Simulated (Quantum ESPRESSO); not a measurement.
# Au (Fm-3m) in Quantum ESPRESSO: equation of state

How stiff is Au in PBE, and what volume does it want? The cell is scaled to several volumes.

Program: Quantum ESPRESSO 7.5. These are calculated values, not measurements. Logs are shortened: lines on timing, memory, paths and dates and some standing lists are left out, and cuts for length are marked.

## 1. The structure

The structure is cubic, space group Fm-3m (No. 225). Conventional cell: a = 4.070 Å, b = 4.070 Å, c = 4.070 Å, α = 90.00°, β = 90.00°, γ = 90.00°. Au (site symmetry m-3m) is surrounded by 12 Au at 2.88 Å.

## 2. Single point, PBE, 15.84 Å³/atom

pw.in reads:

```
&CONTROL
  calculation = 'scf'
  prefix = 'pwscf'
  outdir = './tmp'
  pseudo_dir = './pseudo'
  tprnfor = .true.
  tstress = .true.
  disk_io = 'nowf'
/
&SYSTEM
  ibrav = 0
  nat = 1
  ntyp = 1
  ecutwfc = 60
  nbnd = 16
  occupations = 'smearing'
  smearing = 'fd'
  degauss = 0.00367493
/
&ELECTRONS
  conv_thr = 2d-10
  electron_maxstep = 120
  mixing_beta = 0.5
/
ATOMIC_SPECIES
Au   196.9666 Au_ONCV_PBE-1.0.oncvpsp.upf
CELL_PARAMETERS angstrom
   0.0000000000    1.9934577312    1.9934577312
   1.9934577312    0.0000000000    1.9934577312
   1.9934577312    1.9934577312    0.0000000000
ATOMIC_POSITIONS crystal
Au     0.0000000000    0.0000000000    0.0000000000
K_POINTS automatic
11 11 11 0 0 0
```

Potentials or basis: SSSP 1.3 efficiency PBE.

On the command line:

```bash
> OMP_NUM_THREADS=1 pw.x -in pw.in > pw.out
```

pw.out:

```text
This program is part of the open-source Quantum ESPRESSO suite
     for quantum simulation of materials; please cite
[... 6 lines left out ...]
     using ibrav=0 with symmetry is DISCOURAGED, use correct ibrav instead

     Subspace diagonalization in iterative solution of the eigenvalue problem:
     a serial algorithm will be used

     G-vector sticks info
     --------------------
     sticks:   dense  smooth     PW     G-vecs:    dense   smooth      PW
     Sum         475     475    151                 6735     6735    1243

     Using Slab Decomposition

     bravais-lattice index     =            0
     lattice parameter (alat)  =       5.3275  a.u.
     unit-cell volume          =     106.9172 (a.u.)^3
     number of atoms/cell      =            1
     number of atomic types    =            1
     number of electrons       =        19.00
     number of Kohn-Sham states=           16
     kinetic-energy cutoff     =      60.0000  Ry
     charge density cutoff     =     240.0000  Ry
     scf convergence threshold =      2.0E-10
     mixing beta               =       0.5000
     number of iterations used =            8  plain     mixing
     Exchange-correlation= PBE
                           (   1   4   3   4   0   0   0)

     celldm(1)=   5.327469  celldm(2)=   0.000000  celldm(3)=   0.000000
     celldm(4)=   0.000000  celldm(5)=   0.000000  celldm(6)=   0.000000

     crystal axes: (cart. coord. in units of alat)
               a(1) = (   0.000000   0.707107   0.707107 )
               a(2) = (   0.707107   0.000000   0.707107 )
               a(3) = (   0.707107   0.707107   0.000000 )

     reciprocal axes: (cart. coord. in units 2 pi/alat)
               b(1) = ( -0.707107  0.707107  0.707107 )
               b(2) = (  0.707107 -0.707107  0.707107 )
               b(3) = (  0.707107  0.707107 -0.707107 )

     PseudoPot. # 1 for Au read from file:
     Au_ONCV_PBE-1.0.oncvpsp.upf
     Pseudo is Norm-conserving, Zval = 19.0
     Generated using ONCVPSP code by D. R. Hamann
     Using radial grid of 1278 points,  8 beta functions with:
                l(1) =   0
                l(2) =   0
                l(3) =   1
                l(4) =   1
                l(5) =   2
                l(6) =   2
                l(7) =   3
                l(8) =   3

     atomic species   valence    mass     pseudopotential
     Au               19.00   196.96660     Au( 1.00)

     48 Sym. Ops., with inversion, found

   Cartesian axes

     site n.     atom                  positions (alat units)
         1        Au     tau(   1) = (   0.0000000   0.0000000   0.0000000  )

     number of k points=    56  Fermi-Dirac smearing, width (Ry)=  0.0037
                       cart. coord. in units 2pi/alat
        k(    1) = (   0.0000000   0.0000000   0.0000000), wk =   0.0015026
        k(    2) = (   0.0642824   0.0642824  -0.0642824), wk =   0.0120210
        k(    3) = (   0.1285649   0.1285649  -0.1285649), wk =   0.0120210
        k(    4) = (   0.1928473   0.1928473  -0.1928473), wk =   0.0120210
        k(    5) = (   0.2571297   0.2571297  -0.2571297), wk =   0.0120210
        k(    6) = (   0.3214122   0.3214122  -0.3214122), wk =   0.0120210
[... 48 lines left out ...]
        k(   55) = (  -0.0642824  -0.4499770   0.7071068), wk =   0.0360631
        k(   56) = (   0.0000000  -0.3856946   0.6428243), wk =   0.0360631

     Dense  grid:     6735 G-vectors     FFT dimensions: (  27,  27,  27)

     Initial potential from superposition of free atoms

     starting charge      18.9999, renormalised to      19.0000
     Starting wfcs are   10 randomized atomic wfcs +    6 random wfcs

     Self-consistent Calculation

     iteration #  1     ecut=    60.00 Ry     beta= 0.50
     Davidson diagonalization with overlap
     ethr =  1.00E-02,  avg # of iterations =  5.6

     Threshold (ethr) on eigenvalues was too large:
     Diagonalizing with lowered threshold

     Davidson diagonalization with overlap
     ethr =  1.25E-05,  avg # of iterations =  5.5

     total energy              =    -274.66361491 Ry
     estimated scf accuracy    <       0.00232566 Ry

     iteration #  2     ecut=    60.00 Ry     beta= 0.50
     Davidson diagonalization with overlap
     ethr =  1.22E-05,  avg # of iterations =  1.6

     total energy              =    -274.66403358 Ry
     estimated scf accuracy    <       0.00026991 Ry

     iteration #  3     ecut=    60.00 Ry     beta= 0.50
     Davidson diagonalization with overlap
     ethr =  1.42E-06,  avg # of iterations =  1.3

     total energy              =    -274.66406488 Ry
     estimated scf accuracy    <       0.00005810 Ry

     iteration #  4     ecut=    60.00 Ry     beta= 0.50
     Davidson diagonalization with overlap
     ethr =  3.06E-07,  avg # of iterations =  1.2

     total energy              =    -274.66406842 Ry
     estimated scf accuracy    <       0.00000073 Ry

     iteration #  5     ecut=    60.00 Ry     beta= 0.50
     Davidson diagonalization with overlap
     ethr =  3.82E-09,  avg # of iterations =  2.0

     total energy              =    -274.66406847 Ry
     estimated scf accuracy    <       0.00000044 Ry

     iteration #  6     ecut=    60.00 Ry     beta= 0.50
     Davidson diagonalization with overlap
     ethr =  2.32E-09,  avg # of iterations =  2.0

     total energy              =    -274.66406854 Ry
     estimated scf accuracy    <          1.6E-09 Ry

     iteration #  7     ecut=    60.00 Ry     beta= 0.50
     Davidson diagonalization with overlap
     ethr =  8.44E-12,  avg # of iterations =  3.0

     End of self-consistent calculation

          k = 0.0000 0.0000 0.0000 (   869 PWs)   bands (ev):

   -83.2103 -34.4083 -34.4083 -34.4083  12.0571  17.6270  17.6270  17.6270
    19.3502  19.3502  37.0794  41.4906  41.4906  41.4906  46.6815  51.9124

          k = 0.0643 0.0643-0.0643 (   866 PWs)   bands (ev):

   -83.2090 -34.4317 -34.4118 -34.4118  12.3636  17.5226  17.7335  17.7335
    19.3026  19.3026  37.4612  39.8885  41.8915  41.8915  47.7438  49.8187

          k = 0.1286 0.1286-0.1286 (   836 PWs)   bands (ev):

   -83.2053 -34.4942 -34.4211 -34.4211  13.1999  17.3501  17.9256  17.9256
    19.3024  19.3024  36.8467  38.3609  42.9266  42.9266  45.5100  47.7395

          k = 0.1928 0.1928-0.1928 (   845 PWs)   bands (ev):

   -83.2005 -34.5754 -34.4333 -34.4333  14.1862  17.5963  17.9091  17.9091
    19.6515  19.6515  33.4824  38.1649  43.3754  43.3754  45.2194  46.1314

          k = 0.2571 0.2571-0.2571 (   838 PWs)   bands (ev):

   -83.1961 -34.6494 -34.4445 -34.4445  14.6575  17.7298  17.7298  18.9505
    20.2319  20.2319  29.8606  37.2348  41.7412  41.7412  47.2787  47.2810

          k = 0.3214 0.3214-0.3214 (   841 PWs)   bands (ev):

   -83.1934 -34.6931 -34.4511 -34.4511  14.7112  17.5960  17.5960  20.6567
    20.6567  20.9403  26.8053  36.6346  40.5390  40.5390  48.4374  48.4376

          k = 0.1286 0.0000 0.0000 (   865 PWs)   bands (ev):

   -83.2085 -34.4310 -34.4172 -34.4172  12.4670  17.4030  17.8205  17.8205
    19.1094  19.4458  37.6194  40.4368  41.3360  41.3360  48.9631  49.3327

          k = 0.1928 0.0643-0.0643 (   852 PWs)   bands (ev):

   -83.2056 -34.4775 -34.4281 -34.4239  13.1370  17.1729  18.0292  18.0475
    18.9431  19.5476  37.9567  38.5684  41.2835  42.2536  46.1967  47.8895

          k = 0.2571 0.1286-0.1286 (   852 PWs)   bands (ev):

   -83.2012 -34.5507 -34.4411 -34.4350  14.1366  17.1178  17.9535  18.1352
    19.3186  19.8486  34.8374  38.6479  41.1029  42.8833  45.2252  46.8998

          k = 0.3214 0.1928-0.1928 (   846 PWs)   bands (ev):

   -83.1966 -34.6250 -34.4520 -34.4492  14.8153  17.6610  17.8233  18.0000
    20.2915  20.3516  31.1707  37.8004  40.3406  41.8773  46.8923  47.1526

          k = 0.3857 0.2571-0.2571 (   842 PWs)   bands (ev):

   -83.1934 -34.6771 -34.4618 -34.4574  14.9381  17.4639  17.8289  19.0405
    20.7076  21.7758  27.7196  37.0511  39.7575  40.2169  48.0299  48.7961

          k =-0.2571-0.3857 0.3857 (   838 PWs)   bands (ev):

   -83.1925 -34.6909 -34.4687 -34.4556  14.9407  17.4273  17.7555  19.5646
    20.6351  22.7621  26.2577  36.8259  39.2254  40.1482  48.4620  48.6366

          k =-0.1928-0.3214 0.3214 (   836 PWs)   bands (ev):

   -83.1943 -34.6626 -34.4676 -34.4471  14.9432  17.5528  17.8268  18.8362
    20.1306  21.5092  28.8362  37.1506  39.3083  41.7215  46.6680  48.3704

          k =-0.1286-0.2571 0.2571 (   840 PWs)   bands (ev):

   -83.1981 -34.6010 -34.4586 -34.4347  14.6828  17.5108  17.8631  18.0131
    19.4422  20.5302  32.4158  37.8674  40.3257  44.2717  44.2930  46.9594

          k =-0.0643-0.1928 0.1928 (   849 PWs)   bands (ev):

   -83.2028 -34.5258 -34.4438 -34.4222  13.7995  17.1577  17.9937  18.1172
    18.9742  19.8246  35.9093  38.3763  41.3653  43.2483  44.9502  47.5597

          k =-0.0000-0.1286 0.1286 (   855 PWs)   bands (ev):

   -83.2068 -34.4625 -34.4264 -34.4136  12.8541  17.3329  17.8899  17.9219
    19.0669  19.4577  37.9644  38.6131  41.1921  43.1358  45.8896  49.1236

          k = 0.2571 0.0000 0.0000 (   853 PWs)   bands (ev):

   -83.2036 -34.4912 -34.4410 -34.4410  13.5984  16.8443  18.3839  18.3839
    18.5676  19.7092  39.0419  39.3742  40.0490  40.0490  45.0513  48.0138

          k = 0.3214 0.0643-0.0643 (   844 PWs)   bands (ev):

   -83.2000 -34.5433 -34.4556 -34.4544  14.4422  16.5822  18.0751  18.6481
    19.1884  19.9708  36.4996  39.0562  39.3658  40.7932  43.4323  48.0607

          k = 0.3857 0.1286-0.1286 (   843 PWs)   bands (ev):

   -83.1958 -34.6050 -34.4720 -34.4673  15.2172  16.7095  17.6746  18.6059
    20.4385  20.4850  32.7051  38.2524  38.2788  40.5152  45.4413  48.1353

          k = 0.4500 0.1928-0.1928 (   824 PWs)   bands (ev):

   -83.1924 -34.6526 -34.4922 -34.4724  15.4314  17.1088  17.7938  18.4244
    20.7687  22.3873  28.9995  36.9722  38.0299  39.5888  48.3463  48.7227

          k =-0.1928-0.4500 0.4500 (   840 PWs)   bands (ev):

   -83.1910 -34.6714 -34.5085 -34.4693  15.4904  17.0678  18.2798  18.4006
    20.6552  24.5787  26.1732  35.9239  38.7139  38.8208  48.5950  48.8039

          k =-0.1286-0.3857 0.3857 (   843 PWs)   bands (ev):

   -83.1918 -34.6571 -34.5143 -34.4590  15.5846  17.1666  18.2267  18.2568
    20.0994  23.2736  28.2531  35.3669  38.7039  40.4384  46.7340  48.7574
[... 98 lines left out ...]
   -83.1929 -34.6244 -34.5087 -34.4747  15.7205  16.4882  17.5430  19.1514
    20.1911  21.9383  31.7075  35.4745  37.0466  41.7219  44.8683  48.6306

          k =-0.1928-0.4500 0.5785 (   843 PWs)   bands (ev):

   -83.1904 -34.6495 -34.5297 -34.4824  15.8327  16.7989  17.6487  18.9088
    20.6145  24.0045  28.3018  35.1213  36.0258  41.0399  46.9702  49.7879

          k =-0.1286-0.3857 0.5143 (   836 PWs)   bands (ev):

   -83.1898 -34.6519 -34.5432 -34.4797  15.9738  16.7852  17.8928  18.7241
    20.4887  25.4545  26.7249  34.1916  36.6151  40.8819  47.1456  50.1034

          k =-0.0643-0.3214 0.4500 (   839 PWs)   bands (ev):

   -83.1912 -34.6347 -34.5403 -34.4681  16.1278  16.9390  17.3314  18.8293
    19.9811  23.3822  29.8132  33.7104  37.7248  41.7637  45.5508  49.6491

          k = 0.0000-0.2571 0.3857 (   843 PWs)   bands (ev):

   -83.1943 -34.6092 -34.5139 -34.4532  15.8612  16.7227  17.3148  18.9704
    19.2833  21.8739  32.5736  34.6277  38.7658  43.4030  43.6348  49.5140

          k = 0.5143 0.1286 0.0000 (   839 PWs)   bands (ev):

   -83.1910 -34.6376 -34.5131 -34.4963  15.4897  15.8491  18.5930  20.1555
    20.2329  21.9995  32.4780  34.1659  35.2355  41.9368  42.8684  49.6531

          k =-0.1286-0.5143 0.6428 (   832 PWs)   bands (ev):

   -83.1889 -34.6476 -34.5417 -34.5033  15.6593  16.0804  18.3362  19.7853
    20.7407  24.2245  29.6686  32.9808  34.4101  42.2041  45.1134  48.9830

          k =-0.0643-0.4500 0.5785 (   838 PWs)   bands (ev):

   -83.1882 -34.6332 -34.5769 -34.4988  15.9002  16.5278  17.9551  19.3580
    20.6712  26.5995  27.5091  31.5570  35.1298  41.9054  47.4467  48.7099

          k = 0.0000-0.3857 0.5143 (   827 PWs)   bands (ev):

   -83.1890 -34.6154 -34.5900 -34.4850  16.2784  16.8623  17.3582  19.1176
    20.2601  24.9939  30.2935  30.3352  36.5442  41.7671  46.4809  50.2365

          k =-0.0643-0.5785 0.7071 (   827 PWs)   bands (ev):

   -83.1878 -34.6678 -34.5307 -34.5174  15.2592  15.5758  19.6196  20.3544
    20.9763  24.3595  29.4574  32.6292  33.0958  42.1884  43.5734  49.7409

          k = 0.0000-0.5143 0.6428 (   840 PWs)   bands (ev):

   -83.1874 -34.6534 -34.5568 -34.5139  15.5278  15.9342  18.8915  19.8825
    20.9694  26.4966  27.9927  31.2501  33.6430  42.6367  45.3297  48.7735

          k =-0.1928-0.4500 0.7071 (   837 PWs)   bands (ev):

   -83.1902 -34.6317 -34.5465 -34.4881  16.2600  16.4484  17.2574  19.5380
    20.2241  23.6422  30.8779  32.5162  35.7152  43.6888  44.2092  49.4007

          k =-0.1286-0.3857 0.6428 (   843 PWs)   bands (ev):

   -83.1886 -34.6288 -34.5727 -34.4994  16.3618  16.6321  17.2998  19.2089
    20.6393  25.7041  28.5252  32.0804  34.5570  43.2071  45.9670  50.3847

          k =-0.0643-0.4500 0.7071 (   837 PWs)   bands (ev):

   -83.1877 -34.6368 -34.5658 -34.5167  15.9235  16.2740  17.9899  19.5518
    20.9739  26.2670  29.0718  31.1013  33.0625  44.5248  45.2837  48.0715

          k = 0.0000-0.3857 0.6428 (   839 PWs)   bands (ev):

   -83.1876 -34.6115 -34.5958 -34.5151  16.1575  16.7614  17.4055  19.2038
    20.9700  27.2644  28.9062  29.9819  33.2710  44.4567  46.3947  48.5891

     the Fermi energy is    22.7033 ev

!    total energy              =    -274.66406854 Ry
     estimated scf accuracy    <          1.6E-10 Ry
     smearing contrib. (-TS)   =      -0.00016747 Ry
     internal energy E=F+TS    =    -274.66390108 Ry

     The total energy is F=E-TS. E is the sum of the following terms:
     one-electron contribution =     -79.48988591 Ry
     hartree contribution      =      49.96959212 Ry
     xc contribution           =     -25.46003439 Ry
     ewald contribution        =    -219.68357289 Ry

     convergence has been achieved in   7 iterations

     Forces acting on atoms (cartesian axes, Ry/au):

     atom    1 type  1   force =     0.00000000    0.00000000    0.00000000

     Total force =     0.000000     Total SCF correction =     0.000000

     Computing stress (Cartesian axis) and pressure

          total   stress  (Ry/bohr**3)                   (kbar)     P=      243.08
   0.00165243   0.00000000   0.00000000          243.08        0.00        0.00
   0.00000000   0.00165243   0.00000000            0.00      243.08        0.00
   0.00000000  -0.00000000   0.00165243            0.00       -0.00      243.08

=------------------------------------------------------------------------------=
   JOB DONE.
=------------------------------------------------------------------------------=
```

Wall time 22 s (1 thread of AMD EPYC 7R43 (Zen 3), shared host); peak memory 0.06 GiB.

What came out:

```
Free energy            : -3736.9950 eV
Pressure               : 24.3 GPa
Band gap on the k mesh : none (metal or under the smearing width)
```

## 3. Single point, PBE, 16.18 Å³/atom

pw.in: that of step 2 with these lines changed.

```diff
@@ -27,5 +27,5 @@
 CELL_PARAMETERS angstrom
-   0.0000000000    1.9934577312    1.9934577312
-   1.9934577312    0.0000000000    1.9934577312
-   1.9934577312    1.9934577312    0.0000000000
+   0.0000000000    2.0074966285    2.0074966285
+   2.0074966285    0.0000000000    2.0074966285
+   2.0074966285    2.0074966285    0.0000000000
 ATOMIC_POSITIONS crystal
```

Potentials or basis: SSSP 1.3 efficiency PBE.

On the command line:

```bash
> OMP_NUM_THREADS=1 pw.x -in pw.in > pw.out
```

Run time: 16 s. Hardware: 1 thread of AMD EPYC 7R43 (Zen 3), shared host; peak memory 0.06 GiB.

Results (log left out):

| Property | Result |
| --- | --- |
| Free energy | -3737.0405 eV |
| Pressure | 18.9 GPa |
| Band gap on the k mesh | none (metal or under the smearing width) |

## 4. Single point, PBE, 16.52 Å³/atom

pw.in: that of step 3 with these lines changed.

```diff
@@ -27,5 +27,5 @@
 CELL_PARAMETERS angstrom
-   0.0000000000    2.0074966285    2.0074966285
-   2.0074966285    0.0000000000    2.0074966285
-   2.0074966285    2.0074966285    0.0000000000
+   0.0000000000    2.0213418704    2.0213418704
+   2.0213418704    0.0000000000    2.0213418704
+   2.0213418704    2.0213418704    0.0000000000
 ATOMIC_POSITIONS crystal
```

On the command line:

```bash
> OMP_NUM_THREADS=1 pw.x -in pw.in > pw.out
```

It took 18 s on 1 thread of AMD EPYC 7R43 (Zen 3), shared host; peak memory 0.06 GiB.

The run converged. Its results:

- Free energy: -3737.0753 eV
- Pressure: 14.1 GPa
- Band gap on the k mesh: none (metal or under the smearing width)

## 5. Single point, PBE, 16.85 Å³/atom

pw.in: that of step 4 with these lines changed.

```diff
@@ -27,5 +27,5 @@
 CELL_PARAMETERS angstrom
-   0.0000000000    2.0213418704    2.0213418704
-   2.0213418704    0.0000000000    2.0213418704
-   2.0213418704    2.0213418704    0.0000000000
+   0.0000000000    2.0350000000    2.0350000000
+   2.0350000000    0.0000000000    2.0350000000
+   2.0350000000    2.0350000000    0.0000000000
 ATOMIC_POSITIONS crystal
```

On the command line:

```bash
> OMP_NUM_THREADS=1 pw.x -in pw.in > pw.out
```

Wall time 20 s (1 thread of AMD EPYC 7R43 (Zen 3), shared host); peak memory 0.07 GiB.

It converged, with:

* Free energy: -3737.1005 eV
* Pressure: 9.8 GPa
* Band gap on the k mesh: none (metal or under the smearing width)

## 6. Single point, PBE, 17.19 Å³/atom

pw.in: that of step 5 with these lines changed.

```diff
@@ -27,5 +27,5 @@
 CELL_PARAMETERS angstrom
-   0.0000000000    2.0350000000    2.0350000000
-   2.0350000000    0.0000000000    2.0350000000
-   2.0350000000    2.0350000000    0.0000000000
+   0.0000000000    2.0484772140    2.0484772140
+   2.0484772140    0.0000000000    2.0484772140
+   2.0484772140    2.0484772140    0.0000000000
 ATOMIC_POSITIONS crystal
```

Potentials or basis: SSSP 1.3 efficiency PBE.

On the command line:

```bash
> OMP_NUM_THREADS=1 pw.x -in pw.in > pw.out
```

Wall time 19 s (1 thread of AMD EPYC 7R43 (Zen 3), shared host); peak memory 0.06 GiB.

Results (log left out):

```yaml
Free_energy: -3737.1173 eV
Pressure: 6.1 GPa
Band_gap_on_the_k_mesh: none (metal or under the smearing width)
```

## 7. Single point, PBE, 17.53 Å³/atom

pw.in: that of step 6 with these lines changed.

```diff
@@ -27,5 +27,5 @@
 CELL_PARAMETERS angstrom
-   0.0000000000    2.0484772140    2.0484772140
-   2.0484772140    0.0000000000    2.0484772140
-   2.0484772140    2.0484772140    0.0000000000
+   0.0000000000    2.0617793868    2.0617793868
+   2.0617793868    0.0000000000    2.0617793868
+   2.0617793868    2.0617793868    0.0000000000
 ATOMIC_POSITIONS crystal
```

On the command line:

```bash
> OMP_NUM_THREADS=1 pw.x -in pw.in > pw.out
```

Run time: 22 s. Hardware: 1 thread of AMD EPYC 7R43 (Zen 3), shared host; peak memory 0.07 GiB.

The run converged. Its results:

* Free energy: -3737.1268 eV
* Pressure: 2.8 GPa
* Band gap on the k mesh: none (metal or under the smearing width)

## 8. Single point, PBE, 17.87 Å³/atom

pw.in: that of step 7 with these lines changed.

```diff
@@ -27,5 +27,5 @@
 CELL_PARAMETERS angstrom
-   0.0000000000    2.0617793868    2.0617793868
-   2.0617793868    0.0000000000    2.0617793868
-   2.0617793868    2.0617793868    0.0000000000
+   0.0000000000    2.0749120936    2.0749120936
+   2.0749120936    0.0000000000    2.0749120936
+   2.0749120936    2.0749120936    0.0000000000
 ATOMIC_POSITIONS crystal
```

On the command line:

```bash
> OMP_NUM_THREADS=1 pw.x -in pw.in > pw.out
```

Run time: 24 s. Hardware: 1 thread of AMD EPYC 7R43 (Zen 3), shared host; peak memory 0.07 GiB.

It converged, with:

* Free energy: -3737.1298 eV
* Pressure: -0.1 GPa
* Band gap on the k mesh: none (metal or under the smearing width)

## 9. Equation of state, PBE

Potentials or basis: SSSP 1.3 efficiency PBE.

No new run: the results of the series are fitted here.

Results:

```yaml
Equilibrium_volume: "17.87 Å³/atom (rough: see the caveat)"
Bulk_modulus: 144 GPa (rough)
```

Energy against volume, from the lowest point:
```tsv
volume (Å³/atom)	energy (meV/atom)
15.843	134.73
16.181	89.23
16.518	54.51
16.855	29.29
17.192	12.45
17.529	2.98
17.866	0.00
```

Caveat: the minimum lies near or beyond the end of the volumes run. Spin-orbit coupling is left out, which matters for the levels of Au.
